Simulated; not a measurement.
# Stress against strain in Li2S

```xyz
3
Lattice="0.0000 2.8540 2.8540 2.8540 0.0000 2.8540 2.8540 2.8540 0.0000" Properties=species:S:1:pos:R:3 pbc="T T T"
Li    1.4270    1.4270    1.4270
Li    4.2810    4.2810    4.2810
S     0.0000    0.0000    0.0000
```

Atoms are numbered in the order listed.

The cell comes from COD entry 1010874, which wasn't checked; take it as a given geometry.

Level of theory: DFT, LDA, all-electron LAPW, scalar-relativistic.

Settings: a Γ-centred 7×7×7 k mesh, Fermi–Dirac smearing of 0.02 eV, basis error target 1 meV/atom, no spin polarisation.

The strain is applied along the Cartesian axes of the cell as listed (the other components stay zero). Fractional coordinates are held (clamped ions).

σ is the change of stress from the unstrained cell, whose pressure is -2.97 GPa (positive in compression); in σ tension is positive, so slopes are stress–strain coefficients at that pressure.

Only quantities that a quadratic follows smoothly over the whole series are listed; rougher ones are left out.

| εxx = εyy | σzz (GPa) | σxx (GPa) |
| --- | --- | --- |
| -0.0200 | -0.57 | -1.96 |
| 0.0000 | 0.00 | 0.00 |
| 0.0100 | 0.22 | 0.86 |
| 0.0200 | 0.41 | 1.66 |

Q: Fit the series and read off the stiffness at zero strain.

A: Least-squares fits y = p0 + p1 x + p2 x² to the rows give σzz (GPa): p1 = 24.5, p2 = -200; σxx (GPa): p1 = 90.4, p2 = -370. So 2 C12 = 24 GPa and C11 + C12 = 90 GPa.

Q: One run, at εxx = εyy = -0.0100, is withheld. Predict its row.

A: The fits give -0.27, -0.94; the run gave -0.26, -0.94.

Time and hardware: 5 timed runs behind this (inputs of 3 atoms) took 4.5 to 6.8 s of wall time each (median 4.5 s), on one thread of Arm Neoverse V2. Launch command: `dft run input.yaml --threads 1 --pin off --max-ram 4096MiB --backend cpu --events-out ev --progress --plain --runs-dir out`. The hosts were shared, so the times are rough. The program was a development build.
